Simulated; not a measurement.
# RuN under changes of volume

One of the cells (11.886 Å³/atom); the others are scaled copies at fixed shape and fractional positions:

```
Ru N
1.0
     0.00000    2.28214    2.28214
     2.28214    0.00000    2.28214
     2.28214    2.28214    0.00000
Ru N
1 1
Direct
  0.00000 0.00000 0.00000
  0.25000 0.25000 0.25000
```

The cell comes from a database or a generator and needn't be the stable form of this composition.

```yaml
Program: an electronic-structure code
Functional: HSE06
Potentials_or_basis: built-in PAW
Cutoff: "420 eV (not typed: the program's choice for these potentials)"
k_mesh: 6 × 6 × 6
Occupations: fermi-dirac, width 0.05 eV
Spin: no spin polarisation
```

```tsv
volume (Å³/atom)	energy over the lowest point (meV/atom)	pressure (GPa)
11.173	1.70	4.5
11.410	0.00	-1.7
11.648	7.00	-7.3
11.886	21.52	-12.2
12.123	?	?
12.361	70.19	-20.5
12.599	103.15	-24.0
```

Problem. What does the run at 12.123 Å³/atom give?

Solution. Energy over the lowest point 42.82 meV/atom; pressure -16.6 GPa.

Worked out: A Birch-Murnaghan fit of order 3 (a polynomial in V^(-2/3)) to the other rows has its minimum at 11.33 Å³/atom with B0 = V·E''(V) = 284 GPa and B' = 4.4. It gives 42.77 meV/atom at 12.123 Å³/atom, against the run's 42.82, and -dE/dV = -16.5 GPa, against -16.6.

Energies are extrapolated to zero smearing.

Caveats: all runs use coarse meshes; the PAW data sets come from PBE, with cores solved anew for the run's functional, which leaves a small shift of forces and pressure; the thresholds are loose for stress.

Timing: 7 timed runs behind this (HSE06 single point; inputs of 2 atoms) took 9.7 to 12 s of wall time each (median 11 s), on one NVIDIA H100 GPU, with 2 threads of AMD EPYC 7R13 (Zen 3). The hosts were shared with other jobs. The program was a development build.
